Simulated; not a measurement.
**NiTe (P6_3/mmc): one cell, many starting occupations**

Task: map the metastable states of NiTe (P6_3/mmc) by varying the start. Cell and atoms stay fixed.

Method: DFT PBE+U (U = 3 eV, J = 0.9 eV on Ni d), plane waves, PAW.

3 further runs of the same task are left out: 3 that didn't finish.

### Step 1. The system as given

The structure is hexagonal, space group P6_3/mmc (No. 194). The conventional cell has a = 3.957 Å, b = 3.957 Å, c = 5.354 Å, α = 90.00°, β = 90.00°, γ = 120.00°. Ni (site symmetry -3m) has 6 Te at 2.65 Å and 2 Ni at 2.68 Å as nearest neighbours. Te (site symmetry -6m2) has 6 Ni at 2.65 Å as nearest neighbours.

Coordinates:

```cif
data_structure
_symmetry_space_group_name_H-M 'P6_3/mmc'
_symmetry_Int_Tables_number 194
_cell_length_a 3.9570
_cell_length_b 3.9570
_cell_length_c 5.3540
_cell_angle_alpha 90.000
_cell_angle_beta 90.000
_cell_angle_gamma 120.000
_cell_volume 72.60
loop_
_atom_site_label
_atom_site_type_symbol
_atom_site_symmetry_multiplicity
_atom_site_Wyckoff_symbol
_atom_site_fract_x
_atom_site_fract_y
_atom_site_fract_z
_atom_site_occupancy
Ni1 Ni 2 a 0.00000 0.00000 0.00000 1
Te1 Te 2 c 0.33333 0.66667 0.25000 1
```

Magnetic order typed: antiferromagnetic, doubled cell 0 1/2 1/2.

The runs: from atoms, symmetry kept, no search; natural orbitals of the symmetric run, filled by rank; random orbitals: single harmonics, first filling; random orbitals: fully mixed, first filling.

### Step 2. From atoms, symmetry kept, no search

input.yaml

```yaml
crystal:
  lattice:
    - [3.95699875, 0.0, 0.0]
    - [-1.97849938, 3.42686144, 5.35399979]
    - [0.0, 0.0, 10.70799958]
  atoms:
    - { symbol: Ni, position: [0.0, 0.0, 0.0], spin: 2.0 }
    - { symbol: Ni, position: [0.0, 0.0, 0.25], spin: 2.0 }
    - { symbol: Te, position: [0.3333333333, 0.6666666667, 0.7916666667] }
    - { symbol: Te, position: [0.6666666667, 0.3333333333, 0.2083333334] }
    - { symbol: Ni, position: [0.0, 0.0, 0.5], spin: -2.0 }
    - { symbol: Ni, position: [0.0, 0.0, 0.75], spin: -2.0 }
    - { symbol: Te, position: [0.3333333333, 0.6666666667, 0.2916666666] }
    - { symbol: Te, position: [0.6666666667, 0.3333333333, 0.7083333334] }
basis:
  ecutwfc: 420
  ecutrho_ratio: 4
kpoints:
  mp_grid: { grid: [6, 6, 6] }
hamiltonian:
  xc: pbe
  hubbard:
    sites:
      - { site: 0, l: d, u: 3.0, j: 0.9 }
      - { site: 1, l: d, u: 3.0, j: 0.9 }
      - { site: 4, l: d, u: 3.0, j: 0.9 }
      - { site: 5, l: d, u: 3.0, j: 0.9 }
scf:
  occupations: { method: gaussian, width: 0.05 }
  lower_state_search: "off"
  max_iter: 150
output:
  forces: true
  stress: true
  eigenvalues: true
  populations: true
  hubbard:
    sites:
      - { site: 0, l: d }
      - { site: 1, l: d }
      - { site: 4, l: d }
      - { site: 5, l: d }
magnetization:
  spin_polarized: true
```

Launch:

```sh
$ dft run input.yaml --threads 4 --pin off --max-ram 6144MiB --backend cpu --events-out ev --progress --plain --runs-dir out
```

The program printed, cut to the lines that bear on the results:

```text
Warning: RAYON_NUM_THREADS=4 ignored (pool sized by the plan → 4); use --threads N
Ni: projections on atomic orbitals take those of the free atom [Ne] 3s2 3p6 3d8 4s2, of charge +0.00 (hamiltonian.pseudopotentials.projection_atoms); the dataset's partial waves leave at most 1.6e-6 of an orbital's norm unspanned inside its sphere
Te: projections on atomic orbitals take those of the free atom [Kr] 4d10 5s2 5p4, of charge +0.00 (hamiltonian.pseudopotentials.projection_atoms); the dataset's partial waves leave at most 7.8e-6 of an orbital's norm unspanned inside its sphere
[...]
Pseudopotentials: kind: paw
Pseudopotential: Ni, paw, valence charge 18, recommended cutoff 420 eV (normal), Ni.paw
Pseudopotential: Te, paw, valence charge 16, recommended cutoff 420 eV (normal), Te.paw
Functional definition: PBE
[...]
Crystal: 8 atoms, lattice volume = 145.201 Å³
[...]
WARN: the starting moments were not kept: the SCF closed with an absolute magnetisation of 2.9e-5 μB, where they sum to 8 μB in size (4 sites). That is at most 0.1 of that sum. Measured as dr2_m measures the in/out step, that magnetisation stands 4.8e-10 eV from none, at or under the [...]
  Ni4 d_3D: site group D3d (-3m); on the run's cell C2h (2/m)
  Ni4 d_3D up     Tr n = 4.5092  λ = 0.828 0.829 0.930 0.961 0.961  [xz 0.55 Eg(1.00)/Bg(1.00) | yz 0.56 Eg(1.00)/Ag(1.00) | z2 1.00 A1g(1.00)/Ag(1.00) | 2× x2-y2 0.28 Eg(1.00)/Ag(0.50)]
  Ni4 d_3D dn     Tr n = 4.5092  λ = 0.828 0.829 0.930 0.961 0.961  [xz 0.55 Eg(1.00)/Bg(1.00) | yz 0.56 Eg(1.00)/Ag(1.00) | z2 1.00 A1g(1.00)/Ag(1.00) | 2× x2-y2 0.28 Eg(1.00)/Ag(0.50)]
  Ni5 d_3D: site group D3d (-3m); on the run's cell C2h (2/m)
  Ni5 d_3D up     Tr n = 4.5092  λ = 0.828 0.829 0.930 0.961 0.961  [xz 0.55 Eg(1.00)/Bg(1.00) | yz 0.56 Eg(1.00)/Ag(1.00) | z2 1.00 A1g(1.00)/Ag(1.00) | 2× x2-y2 0.28 Eg(1.00)/Ag(0.50)]
  Ni5 d_3D dn     Tr n = 4.5092  λ = 0.828 0.829 0.930 0.961 0.961  [xz 0.55 Eg(1.00)/Bg(1.00) | yz 0.56 Eg(1.00)/Ag(1.00) | z2 1.00 A1g(1.00)/Ag(1.00) | 2× x2-y2 0.28 Eg(1.00)/Ag(0.50)]
  Tr n, λ and their labels are of the run-group-symmetrised matrices; stabiliser: 32 of 32 elements of G0×{1,Θ} (closed), max defect 7.7e-6 at τ = 9.2e-5
```

Wall time 42 s (4 threads of Arm Neoverse V1, shared host); peak memory 1.2 GiB.

It ends with no gap, pressure 2.3 GPa, no moment over 0.05 μB in any sphere, largest force component 0.01 eV/Å, 4 symmetry operations imposed.

How the shells are filled (orbitals counted by the eigenvalues of the occupation matrices):

```csv
shell,channel,electrons,over 0.8,0.2 to 0.8,under 0.2
Ni 3d (atom 1),up,4.51,5,0,0
Ni 3d (atom 1),down,4.51,5,0,0
```

### Step 3. Natural orbitals of the symmetric run, filled by rank

Edit input.yaml of step 2 so:

```diff
@@ -23,6 +23,64 @@
     sites:
-      - { site: 0, l: d, u: 3.0, j: 0.9 }
-      - { site: 1, l: d, u: 3.0, j: 0.9 }
-      - { site: 4, l: d, u: 3.0, j: 0.9 }
-      - { site: 5, l: d, u: 3.0, j: 0.9 }
+      - { site: 0, l: d, u: 3.0, j: 0.9, starting_ns: [{ spin: up, occupation_matrix: s0up }, { spin: down, occupation_matrix: s0down }] }
+      - { site: 1, l: d, u: 3.0, j: 0.9, starting_ns: [{ spin: up, occupation_matrix: s1up }, { spin: down, occupation_matrix: s1down }] }
+      - { site: 4, l: d, u: 3.0, j: 0.9, starting_ns: [{ spin: up, occupation_matrix: s4up }, { spin: down, occupation_matrix: s4down }] }
+      - { site: 5, l: d, u: 3.0, j: 0.9, starting_ns: [{ spin: up, occupation_matrix: s5up }, { spin: down, occupation_matrix: s5down }] }
+    occupation_matrices:
+      s0up:
+        matrix:
+          - [0.97, 0.0, 0.0, 0.0, 0.0]
+          - [0.0, 0.97, 0.0, 0.0, 0.0]
+          - [0.0, 0.0, 0.97, 0.0, 0.0]
+          - [0.0, 0.0, 0.0, 0.97, 0.0]
+          - [0.0, 0.0, 0.0, 0.0, 0.97]
+      s0down:
+        matrix:
+          - [0.96988, 0.0, -0.00784, -0.00691, 0.0]
+          - [0.0, 0.44268, 0.0, 0.0, -0.47211]
+          - [-0.00784, 0.0, 0.43538, -0.47118, 0.0]
+          - [-0.00691, 0.0, -0.47118, 0.55473, 0.0]
+          - [0.0, -0.47211, 0.0, 0.0, 0.54732]
+      s1up:
+        matrix:
+          - [0.97, 0.0, 0.0, 0.0, 0.0]
+          - [0.0, 0.97, 0.0, 0.0, 0.0]
+          - [0.0, 0.0, 0.97, 0.0, 0.0]
+          - [0.0, 0.0, 0.0, 0.97, 0.0]
+          - [0.0, 0.0, 0.0, 0.0, 0.97]
+      s1down:
+        matrix:
+          - [0.96988, 0.0, 0.00784, -0.00691, 0.0]
+          - [0.0, 0.44268, 0.0, 0.0, 0.47211]
+          - [0.00784, 0.0, 0.43538, 0.47118, 0.0]
+          - [-0.00691, 0.0, 0.47118, 0.55473, 0.0]
+          - [0.0, 0.47211, 0.0, 0.0, 0.54732]
+      s4up:
+        matrix:
+          - [0.96988, 0.0, -0.00784, -0.00691, 0.0]
+          - [0.0, 0.44268, 0.0, 0.0, -0.47211]
+          - [-0.00784, 0.0, 0.43538, -0.47118, 0.0]
+          - [-0.00691, 0.0, -0.47118, 0.55473, 0.0]
+          - [0.0, -0.47211, 0.0, 0.0, 0.54732]
+      s4down:
+        matrix:
+          - [0.97, 0.0, 0.0, 0.0, 0.0]
+          - [0.0, 0.97, 0.0, 0.0, 0.0]
+          - [0.0, 0.0, 0.97, 0.0, 0.0]
+          - [0.0, 0.0, 0.0, 0.97, 0.0]
+          - [0.0, 0.0, 0.0, 0.0, 0.97]
+      s5up:
+        matrix:
+          - [0.96988, 0.0, 0.00784, -0.00691, 0.0]
+          - [0.0, 0.44268, 0.0, 0.0, 0.47211]
+          - [0.00784, 0.0, 0.43538, 0.47118, 0.0]
+          - [-0.00691, 0.0, 0.47118, 0.55473, 0.0]
+          - [0.0, 0.47211, 0.0, 0.0, 0.54732]
+      s5down:
+        matrix:
+          - [0.97, 0.0, 0.0, 0.0, 0.0]
+          - [0.0, 0.97, 0.0, 0.0, 0.0]
+          - [0.0, 0.0, 0.97, 0.0, 0.0]
+          - [0.0, 0.0, 0.0, 0.97, 0.0]
+          - [0.0, 0.0, 0.0, 0.0, 0.97]
+    ns_hold: { iters: 10 }
 scf:
@@ -42,2 +100,6 @@
       - { site: 5, l: d }
+  write_density: true
+  write_potential: true
+  elf: true
+  volumetric_format: npy
 magnetization:
```

The typed matrices put 0.97 on the chosen orbitals and 0.02 on the others, and are held for 10 cycles.

Launch:

```sh
$ dft run input.yaml --threads 4 --pin off --max-ram 6144MiB --backend cpu --events-out ev --progress --plain --runs-dir out
```

The program printed, cut to the lines that bear on the results:

```text
Warning: RAYON_NUM_THREADS=4 ignored (pool sized by the plan → 4); use --threads N
Ni: projections on atomic orbitals take those of the free atom [Ne] 3s2 3p6 3d8 4s2, of charge +0.00 (hamiltonian.pseudopotentials.projection_atoms); the dataset's partial waves leave at most 1.6e-6 of an orbital's norm unspanned inside its sphere
Te: projections on atomic orbitals take those of the free atom [Kr] 4d10 5s2 5p4, of charge +0.00 (hamiltonian.pseudopotentials.projection_atoms); the dataset's partial waves leave at most 7.8e-6 of an orbital's norm unspanned inside its sphere
[...]
[... 2 set-up lines as earlier in the session ...]
[...]
WARN: the starting moments were not kept: the SCF closed with an absolute magnetisation of 2.8e-6 μB, where they sum to 8 μB in size (4 sites). That is at most 0.1 of that sum. Measured as dr2_m measures the in/out step, that magnetisation stands 3.0e-12 eV from none, at or under the [...]
WARN: hamiltonian.hubbard: on 4 of 8 specified blocks the occupation matrix of this SCF's result fails the test of the specified filling. At site 0 ↓ (sites count from 0 in the list of atoms of the cell that this SCF solves) the least filled combination of the orbitals specified full has [...]
  Ni5 d_3D: site group D3d (-3m); on the run's cell C2h (2/m)
  Ni5 d_3D up     Tr n = 4.5092  λ = 0.828 0.829 0.930 0.961 0.961  [xz 0.55 Eg(1.00)/Bg(1.00) | yz 0.56 Eg(1.00)/Ag(1.00) | z2 1.00 A1g(1.00)/Ag(1.00) | 2× x2-y2 0.28 Eg(1.00)/Ag(0.50)]
  Ni5 d_3D dn     Tr n = 4.5092  λ = 0.828 0.829 0.930 0.961 0.961  [xz 0.55 Eg(1.00)/Bg(1.00) | yz 0.56 Eg(1.00)/Ag(1.00) | z2 1.00 A1g(1.00)/Ag(1.00) | 2× x2-y2 0.28 Eg(1.00)/Ag(0.50)]
  specified occupation → Ni5 d_3D up: matrix, ‖Δ‖_F = 1.1437, Tr Δ = -1.5592, displaced = 0.8368, d_λ = 1.1437; orbital distance = 0.0026
  specified occupation → Ni5 d_3D dn: matrix, ‖Δ‖_F = 0.2048, Tr Δ = +0.3408, displaced = 0.1704, d_λ = 0.2048; orbital distance = 0.0000
  Tr n, λ and their labels are of the run-group-symmetrised matrices; stabiliser: 32 of 32 elements of G0×{1,Θ} (closed), max defect 8.3e-7 at τ = 8.5e-5
```

Wall time 69 s (4 threads of Arm Neoverse V1, shared host); peak memory 1.2 GiB.

Result: no gap, pressure 2.3 GPa, no moment over 0.05 μB in any sphere, largest force component 0.01 eV/Å, 4 symmetry operations imposed. The program reports that the typed filling wasn't kept.

How the shells are filled (orbitals counted by the eigenvalues of the occupation matrices):

```csv
shell,channel,electrons,over 0.8,0.2 to 0.8,under 0.2
Ni 3d (atom 1),up,4.51,5,0,0
Ni 3d (atom 1),down,4.51,5,0,0
```

Density in a lattice plane of the grid's cell (edges 3.96 and 10.71 Å, at 0.000 of the third edge), which holds Ni.

Ten even steps from ' ' (0.14 e/Å³) to '@' (60.97 e/Å³):
```
..              
                
                
..              
@@..          ..
..              
                
                
..              
@@..          ..
..              
                
                
..              
@@..          ..
..              
                
                
..              
@@..          ..
```
Columns run along the first of these edges and rows up along the second, over one cell in 8 and 20 even steps from the bottom left corner. Atoms in the plane (fractional): Ni at (0.00, 1.00), Ni at (0.00, 0.25), Ni at (0.00, 0.50), Ni at (0.00, 0.75).

ELF in the same plane.

Values, 12 rows by 6 columns:
```
0.19 0.18 0.46 0.48 0.46 0.18
0.18 0.17 0.46 0.49 0.46 0.17
0.70 0.28 0.22 0.22 0.22 0.28
0.18 0.17 0.46 0.49 0.46 0.17
0.19 0.18 0.46 0.48 0.46 0.18
0.73 0.28 0.22 0.21 0.22 0.28
0.19 0.18 0.46 0.48 0.46 0.18
0.18 0.17 0.46 0.49 0.46 0.17
0.70 0.28 0.22 0.22 0.22 0.28
0.18 0.17 0.46 0.49 0.46 0.17
0.19 0.18 0.46 0.48 0.46 0.18
0.73 0.28 0.22 0.21 0.22 0.28
```
Columns run along the first of these edges and rows up along the second, over one cell in 6 and 12 even steps from the bottom left corner. Atoms in the plane (fractional): Ni at (0.00, 1.00), Ni at (0.00, 0.25), Ni at (0.00, 0.50), Ni at (0.00, 0.75).

Both are smooth fields of the valence electrons: close to the nuclei they are not physical.

Maxima of ELF outside the ion cores: 0.57 beside Te, off the lines to its neighbours, 1.2 Å from Te; 0.57 on the Te–Ni line, 1.2 Å from Te.

ELF in the plane through atom 1 (Ni) and two of its nearest Te neighbours, 7.2 Å on a side, that atom in the middle and its first bond to the right.

Ten even steps from ' ' (0.01) to '@' (0.73):
```
********####==--::==**##**********==--::::::::::::
##**********==----**##**==::--++####--::::------::
####******++--::==****--      --**##--::--**%%**--
==******==--....--****--      --**##--::--**##++--
::------::......--******==--==******--::::------::
::--------::....::==**########**++--------::::::::
==**##******++--::::----==++++==----==**######**==
####**++****##**--::::::::::::::--++******++****##
**++::  ..==**##==::--==++==--::==##**==..  ::++**
**==  ::  ::**##==::--**@@**--::==##**::  ::  ==**
**++::  ..==**##==::--==++==--::==##**==..  ::++**
##****++******++--::::::::::::::--**##****++**####
==**######**==----==++++==----::::--++******##**==
::::::::--------++**########**==::....::--------::
::------::::--******==--==******--......::------::
--++##**--::--##**--      --****--....--==******==
--**%%**--::--##**--      --****==::--++******####
::------::::--####++--::==**##**----==**********##
::::::::::::--==**********##**==::--==####********
```
Atoms in the plane (Å from the middle): Te (-0.3, -2.6), Te (-2.6, 0.0), Ni (-3.0, -2.6), Te (2.6, 0.0), Te (0.3, 2.6), Ni (0.0, 0.0), Ni (3.0, 2.6).

(Continued in part 2 of 3.)
